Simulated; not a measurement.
# BeF₂ — electric field gradients

The cell is a computed structure from the Materials Project (it need not be an observed phase), taken as it stands.

Space group I-43m (No. 217); a = 8.2862 Å.

```csv
site,Wyckoff,site symmetry,x,y,z
Be,12d,-4..,0.5000,0.2500,0.0000
F,24g,..m,0.5548,0.1428,0.1428
```

One atom of each set is listed; the run and its k-mesh use a cell of 18 atoms with edges of 7.18, 7.18, 7.18 Å.

All values are calculated (DFT, r2SCAN, plane waves and PAW, scalar-relativistic, 500 eV cutoff, Γ-centred 4×4×4 k-points, Fermi–Dirac smearing 0.02 eV), not measured.

V_zz is the principal component of the electric field gradient with the largest magnitude, η = (V_xx − V_yy)/V_zz and C_Q = eQV_zz/h.

Be-9: I = 3/2, Q = 52.88 mb. Nuclear quadrupole moments: year-2017 set (Pyykkö).

```tsv
site	atoms	first shell	V_zz (10²¹ V/m²)	η	C_Q (MHz)
Be	6	4 F at 1.55 Å	-0.036	0.00	-0.046
F	12	2 Be at 1.55 Å, angle 142°	10.13	0.20	–
```

An axis of threefold or higher order runs through Be, so V_zz lies along it and η is zero. At F V_zz runs parallel to the line that joins its two neighbours (within 1°).

F has no stable isotope with a ground-state quadrupole moment in the table, so no C_Q is given.

Hardware: 1 thread of Arm Neoverse V2 (aarch64; 28 cores open to the job, memory cap 2.5 GiB, no GPU), a shared host with a load of 0.8 a core. Wall time 34 s, CPU time 34 s, peak memory 1.1 GiB.
